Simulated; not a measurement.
# Electron–phonon coupling and T_c of LiAu (computed with an electronic-structure code)

Space group Pm-3m (No. 221), 2 atoms in the cell of the first input below: a = 3.057 Å, b = 3.057 Å, c = 3.057 Å, α = 90.00°, β = 90.00°, γ = 90.00°.

The structure comes from the Materials Project database of computed cells (whether it is a measured phase wasn't checked), relaxed without spin–orbit coupling to zero pressure (pressure 0.0 GPa with this functional, without spin–orbit coupling). Functional: PBEsol.

Input:

```yaml
crystal:
  lattice:
    - [3.0567667408, 0.0, 0.0]
    - [0.0, 3.0567667408, 0.0]
    - [0.0, 0.0, 3.0567667408]
  atoms:
    - { symbol: Au, position: [0.5, 0.5, 0.5] }
    - { symbol: Li, position: [0.0, 0.0, 0.0] }
basis:
  ecutwfc: 420
  ecutrho_ratio: 4
kpoints:
  mp_grid: { grid: [12, 12, 12] }
hamiltonian:
  xc: pbesol
scf:
  occupations: { method: methfessel_paxton, width: 0.2 }
output: {}
phonons:
  supercell: [2, 2, 2]
  qpath:
    path:
      - [[0.0, 0.0, 0.0], [0.0, 0.5, 0.0], [0.5, 0.5, 0.0], [0.0, 0.0, 0.0], [0.5, 0.5, 0.5], [0.0, 0.5, 0.0]]
      - [[0.5, 0.5, 0.5], [0.5, 0.5, 0.0]]
    npoints: 6
  electrical_resistivity: { mesh: [24, 24, 24], temperatures: [50, 100, 200, 300, 500] }
  superconductivity: { mesh: [24, 24, 24], eliashberg_equations: false }
```

```bash
dft run input.yaml --threads 8 --pin off --max-ram 15360MiB --backend cpu --events-out ev --progress --plain --runs-dir out
```

Time: 91 s on 8 threads of Intel(R) Xeon(R) Processor @ 2.50GHz (Skylake/Cascade Lake), with other jobs on the host, peak memory 2.1 GiB.

On the finest mesh λ = 0.2743, ω_log = 11.372 meV, N(E_F) = 0.241 states per eV, spin and cell. λ by mesh: 24×24×24 0.274, 12×12×12 0.264, 6×6×6 0.302.

Question: What T_c does McMillan's formula in the Allen–Dynes form give for μ* = 0.10?

Answer: T_c = (ω_log/1.2) exp[−1.04(1+λ)/(λ − μ*(1+0.62λ))] = (131.97 K/1.2) × exp(−1.3253/0.1573) = 0.02 K. λ still moved by 4 % between the two finest meshes, so T_c isn't settled to the digits shown. By mesh, finest first, the same formula gives 0.02, 0.02, 0.07 K.

Caveats: a T_c this low hangs on μ* by orders of magnitude and means in effect no superconductivity; no spin-orbit coupling, which matters for these elements; small supercell, couplings not converged in it; λ is not converged in the mesh, and T_c depends on it steeply.

LiAu comes out as a weak-coupling metal: λ stays small on all three meshes, although it doesn't change monotonically with refinement. The phonon scale, ω_log = 11.372 meV, isn't what suppresses T_c. The exponential factor does that, because the Coulomb term cancels a large part of the already weak attraction and leaves only 0.1573 in the denominator.

The likely electronic reason is the low density of states at the Fermi level, 0.241 states per eV, spin and cell. Gold's 5d shell is essentially filled, and the electropositive lithium donates charge towards gold, so the carriers are probably broad-band s and p states rather than localised d states. Such states offer little weight for pairing and usually scatter only modestly from lattice displacements, much as in the noble metals, which are poor phonon-mediated superconductors for the same reason.

The total λ doesn't reveal how the coupling divides between gold-dominated acoustic modes and lithium-dominated optical modes; that would take the mode-resolved spectral function.
